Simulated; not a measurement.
LaTe:

```
La Te
1.0
     0.00000    3.21800    3.21800
     3.21800    0.00000    3.21800
     3.21800    3.21800    0.00000
La Te
1 1
Direct
  0.00000 0.00000 0.00000
  0.50000 0.50000 0.50000
```

Base run:

```yaml
Program: an electronic-structure code
Functional: LDA
Potentials_or_basis: built-in PAW
Cutoff: "420 eV (not typed: the program's choice for these potentials)"
k_mesh: 5 × 5 × 5
Occupations: fermi-dirac, width 0.05 eV
Spin: spin-orbit coupling, no magnetisation
```

Its results: band gap on the k mesh none (metal or under the smearing width); pressure -2.6 GPa.

Task: The run is repeated on the same cell with these changes: functional from LDA to PBE. What comes out?

Result: Band gap on the k mesh none (metal or under the smearing width); pressure 1.4 GPa.

PBE binds less tightly than LDA, so the same cell stands under more pressure.

Caveats: the PAW data sets come from PBE, with cores solved anew for the run's functional, which leaves a small shift of forces and pressure (some runs).

Run times: of two timed runs behind this (inputs of 2 atoms), the shorter took 20 s of wall time and the longer 24 s, on 2 threads of Arm Neoverse V1 or Intel Xeon 6975P-C (Granite Rapids). The hosts were shared with other jobs. The program was a development build.
